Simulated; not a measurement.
A run of the program:

The input input:

```
crystal:
  lattice:
    - [4.52, 0.0, 0.0]
    - [-2.26, 3.9144348251, 0.0]
    - [0.0, 0.0, 7.33]
  atoms:
    - { symbol: Te, position: [0.6666666667, 0.3333333333, 0.885] }
    - { symbol: Te, position: [0.3333333333, 0.6666666667, 0.385] }
    - { symbol: Mg, position: [0.6666666667, 0.3333333333, 0.5] }
    - { symbol: Mg, position: [0.3333333333, 0.6666666667, 0.0] }
hamiltonian:
  xc: pbe0
  pseudopotentials: { kind: paw }
kpoints:
  mp_grid: { grid: [6, 6, 4] }
  band_path:
    path:
      - [[0.0, 0.0, 0.0], [0.5, 0.0, 0.0], [0.3333333333, 0.3333333333, 0.0], [0.0, 0.0, 0.0], [0.0, 0.0, 0.5], [0.5, 0.0, 0.5], [0.3333333333, 0.3333333333, 0.5], [0.0, 0.0, 0.5]]
      - [[0.5, 0.0, 0.5], [0.5, 0.0, 0.0]]
      - [[0.3333333333, 0.3333333333, 0.0], [0.3333333333, 0.3333333333, 0.5]]
    npoints: 4
scf:
  occupations: { method: fermi_dirac, width: 0.05 }
  n_extra_bands: 10
output:
  forces: true
  stress: true
  eigenvalues: true
  fatbands: false
```

Hardware: 1 × NVIDIA H100 80GB HBM3 with 2 threads of AMD EPYC 7R13 Processor (Zen 3), on a shared host.

Question: Estimate the wall time of this run.

Answer: Wall time 110 s on 1 × NVIDIA H100 80GB HBM3 with 2 threads of AMD EPYC 7R13 Processor (Zen 3), on a shared host, peak memory 3.8 GiB. Counts: scf iterations 13, plane waves 2539, k points 21, bands 36.
